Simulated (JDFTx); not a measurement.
**AgI under changes of volume**

One of the cells (29.346 Å³/atom); the others are scaled copies at fixed shape and fractional positions:

```
I Ag
1.0
     0.00000    3.08450    3.08450
     3.08450    0.00000    3.08450
     3.08450    3.08450    0.00000
I Ag
1 1
Direct
  0.50000 0.50000 0.50000
  0.00000 0.00000 0.00000
```

Measurements of this composition are mostly on another form, of space group No. 229.

| Quantity | Value |
| --- | --- |
| Program | JDFTx 1.7.0 (patched build) |
| Functional | LDA |
| Potentials or basis | PseudoDojo-SR-LDA-0.4.1-standard with smoothed tails |
| Cutoff | 1170 eV |
| Density cutoff | 9361 eV |
| k mesh | 8 × 8 × 8 |
| Occupations | fermi-dirac, width 0.05 eV |
| Spin | no spin polarisation |

| volume (Å³/atom) | energy over the lowest point (meV/atom) | pressure (GPa) | gap on the mesh (eV) |
| --- | --- | --- | --- |
| 27.586 | 0.00 | -3.2 | 0.35 |
| 28.173 | 13.11 | -4.0 | 0.41 |
| 28.759 | ? | ? | ? |
| 29.346 | 46.59 | -5.2 | 0.51 |
| 29.933 | 66.28 | -5.6 | 0.56 |
| 30.520 | 87.57 | -6.0 | 0.61 |
| 31.107 | 110.20 | -6.4 | 0.65 |

What does the run at 28.759 Å³/atom give?

Energy over the lowest point 28.76 meV/atom; pressure -4.6 GPa; gap on the mesh 0.46 eV.

Worked out: A Birch-Murnaghan fit of order 3 (a polynomial in V^(-2/3)) to the other rows has no minimum within the range. It gives 28.75 meV/atom at 28.759 Å³/atom, against the run's 28.76, and -dE/dV = -4.6 GPa, against -4.6. A straight line through the other rows of the gap, of slope 2.5 eV per unit of ln V, gives 0.46 eV, against the run's 0.46.

Energies are extrapolated to zero smearing.

Caveats: spin-orbit coupling is left out, which moves the levels of the heavy elements.

A mesh can miss the band edges.

Timing: 7 timed runs behind this (LDA equation of state; inputs of 2 atoms) needed 99 s to 2.9 min of wall time each (median 2.4 min), on one thread of Intel Xeon Platinum 8259CL (Skylake/Cascade Lake). Launch command: `jdftx -c 1 -i AgI.in -o AgI.out`. The hosts were shared with other jobs.
